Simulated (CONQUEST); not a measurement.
The system is CdTe.

```
Te Cd
1.0
     4.53255    0.00000    0.00000
     0.00000    4.53255    0.00000
     0.00000    0.00000    6.41000
Te Cd
2 2
Direct
  0.49310 0.00097 0.74204
  0.99310 0.50097 0.24204
  0.49575 0.50158 0.50336
  0.99575 0.00158 0.00336
```

The cell isn't the ideal one: atoms moved at random, drawn with an rms of 0.05 Å.

Base run:

| Item | Value |
| --- | --- |
| Program | CONQUEST 1.3 |
| Functional | PBE |
| Potentials or basis | PseudoDojo NC PBE, DZP, grid cutoff 200 Ha |
| k mesh | 6 × 6 × 4 |
| Occupations | fermi-dirac, width 0.05 eV |
| Spin | no spin polarisation |

Its results: band gap on the k mesh 1.02 eV; pressure 5.0 GPa; largest force 0.435 eV/Å.

The run is repeated on the same cell with these changes: potentials or basis from PseudoDojo NC PBE, DZP, grid cutoff 200 Ha to PseudoDojo NC PBE, DZP, multi-site functions of range 8 bohr, grid cutoff 120 Ha. What comes out?

Band gap on the k mesh 1.31 eV; pressure 5.2 GPa; largest force 0.417 eV/Å.

Caveats: spin-orbit coupling is left out, which moves the levels of the heavy elements; the basis of atomic orbitals isn't converged, which shifts pressures, moduli and gaps; multi-site functions contract the basis, which raises the energy a little and makes forces and stress less exact (some runs).

A k mesh can miss the band edges.

Run times: of two timed runs behind this (PBE single point), the shorter took 57 s of wall time and the longer 61 s, on one thread of Intel Xeon 6975P-C (Granite Rapids) or Intel Xeon Platinum 8559C (Emerald Rapids). Launch command: `Conquest`. The hosts were shared with other jobs.
